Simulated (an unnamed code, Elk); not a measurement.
## Do Elk and the unnamed code agree on AlN (P6_3mc)?

```xyz
4
Lattice="3.1130 0.0000 0.0000 -1.5565 2.6959 0.0000 0.0000 0.0000 4.9810" Properties=species:S:1:pos:R:3 pbc="T T T"
Al    0.0000    1.7973    0.0000
Al    1.5565    0.8986    2.4905
N     0.0000    1.7973    1.8928
N     1.5565    0.8986    4.3833
```

Cell and positions are as listed in the database, not relaxed. Both programs use LDA, scalar-relativistic bands, a 8×8×4 mesh for the density and a 10×10×6 mesh for the levels. Elk 11.2.3 with local patches: APW+lo, RKmax 7.5, extra and conduction local orbitals on the fine mesh. The unnamed code: LAPW with a basis error target of 1 meV/atom.

(1) Elk gives a gap of 4.236 eV and a least direct gap of 4.236 eV on the mesh. What does the unnamed code give?

(2) How do the interband spectra along x compare, as means of ε₂ over windows of 3 eV (independent particles; Gaussian lines of σ = 0.15 eV in the unnamed code, Lorentzian lines of half width 0.19 eV in Elk)?

(3) How do the band masses at Γ compare (mₑ, negative for holes; Cartesian directions; Elk from fits to levels on short lines; the unnamed code from band slopes)?

Results:

(1) 4.240 and 4.240 eV: differences of 4 and 4 meV.

(2) 

```tsv
window (eV)	Elk	unnamed code	unnamed code/Elk
3 to 6	0.75	0.51	0.68
6 to 9	6.44	6.99	1.09
9 to 12	5.07	5.11	1.01
12 to 15	3.50	3.59	1.03
15 to 18	1.05	0.98	0.94
```

Lorentzian tails move some weight between windows, most of all next to a gap or a strong peak.

(3) 

```json
{"side": "valence", "direction": "x", "branch from the edge": "3", "Elk": "-0.304", "unnamed code": "-0.304"}
{"side": "valence", "direction": "x", "branch from the edge": "2", "Elk": "-20", "unnamed code": "-18.8"}
{"side": "valence", "direction": "x", "branch from the edge": "1", "Elk": "-5.15", "unnamed code": "-5.13"}
{"side": "conduction", "direction": "x", "branch from the edge": "1", "Elk": "0.309", "unnamed code": "0.309"}
{"side": "valence", "direction": "z", "branch from the edge": "3", "Elk": "-3.54", "unnamed code": "-3.53"}
{"side": "valence", "direction": "z", "branch from the edge": "2", "Elk": "-3.54", "unnamed code": "-3.53"}
{"side": "valence", "direction": "z", "branch from the edge": "1", "Elk": "-0.25", "unnamed code": "-0.251"}
{"side": "conduction", "direction": "z", "branch from the edge": "1", "Elk": "0.302", "unnamed code": "0.302"}
{"side": "valence", "direction": "x+y", "branch from the edge": "3", "Elk": "-0.304", "unnamed code": "-0.304"}
{"side": "valence", "direction": "x+y", "branch from the edge": "2", "Elk": "-20", "unnamed code": "-18.8"}
{"side": "valence", "direction": "x+y", "branch from the edge": "1", "Elk": "-5.15", "unnamed code": "-5.13"}
{"side": "conduction", "direction": "x+y", "branch from the edge": "1", "Elk": "0.309", "unnamed code": "0.309"}
{"side": "valence", "direction": "x+y+z", "branch from the edge": "3", "Elk": "-0.437", "unnamed code": "-0.437"}
{"side": "valence", "direction": "x+y+z", "branch from the edge": "2", "Elk": "-7.84", "unnamed code": "-7.71"}
{"side": "valence", "direction": "x+y+z", "branch from the edge": "1", "Elk": "-0.685", "unnamed code": "-0.686"}
{"side": "conduction", "direction": "x+y+z", "branch from the edge": "1", "Elk": "0.306", "unnamed code": "0.307"}
```

Limits of these numbers: semilocal gaps are low, and what follows the gap (onsets, screening, light masses) shifts with it; the listed cell is idealised, measured hot or off later refinements.

Time and hardware: on Arm Neoverse V1 or Intel Xeon Platinum 8488C (Sapphire Rapids), LDA band structure in the unnamed code, 43 s on one thread. The times give a sense of scale. The hosts were shared, so the times are rough. The unnamed code was a development build.
